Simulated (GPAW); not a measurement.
Runs of GPAW 26.7.0 on NbIn2S2. All rows change the cell; the cell of one of them follows. The cell holds a slab with vacuum, 5 atoms: a = 3.339 Å, b = 3.339 Å, c = 23.746 Å, α = 90.00°, β = 90.00°, γ = 120.00°. 

| level | potentials or basis | cutoff (eV) | maxiter | data set | random start of the orbitals | older calculator (legacy_gpaw) | mixer | grid spacing | other keys | gap on the mesh (eV) | largest force (eV/Å) | work function (eV) |
| --- | --- | --- | --- | --- | --- | --- | --- | --- | --- | --- | --- | --- |
| r2SCAN+D3(BJ) | GPAW PAW data sets (gpaw-data 1.2.1), other valence, pw | 450 | 150 | Nb 5 | - | - | - | - | - | none | (b) | (a) |
| PBE+D3 | GPAW PAW data sets (gpaw-data 1.2.1), newer versions, pw | 450 | 150 | S v3 | - | - | - | - | - | none | 0.36 | 3.54 |
| optB88-vdW | GPAW PAW data sets (gpaw-data 1.2.1), lcao:dzp | - | 75 | - | yes | yes | pulay | 0.16 Å | several, not listed | none | 0.51 | 3.68 |
| PBE | GPAW PAW data sets (gpaw-data 1.2.1), pw | 450 | 150 | - | - | - | - | - | - | none | 0.19 | 3.54 |

Alike in all rows: task single point; no spin polarisation; cell the (0 0 1) slab of NbInS2, cut from the database cell, not relaxed; k mesh 9 × 9 × 1; smearing fermi-dirac 0.05 eV.

Q: Estimate the missing entries.

A: (a) 3.61; (b) 0.38.

Caveats: the PAW data sets were made with another functional, which shifts forces and pressure a little (some runs); the real-space grid adds noise to forces (some runs); the basis of atomic orbitals isn't converged, which shifts pressures, moduli and gaps (some runs).

A k mesh can miss the band edges, and the runs leave out spin-orbit coupling on In, Nb.

A gap of «none» marks a metal or a gap under the smearing width.

The runs don't all hold the same shells in valence.

Wall time of the runs with 5 atoms in the input: PBE single point, 38 s; PBE+D3 single point, 40 s; r2SCAN+D3(BJ) single point, 2.4 min; optB88-vdW single point, 4.5 min. They ran on one thread of Intel Xeon 6975P-C (Granite Rapids). Each time covers all that its run computed. The hosts were shared, so the times are rough.
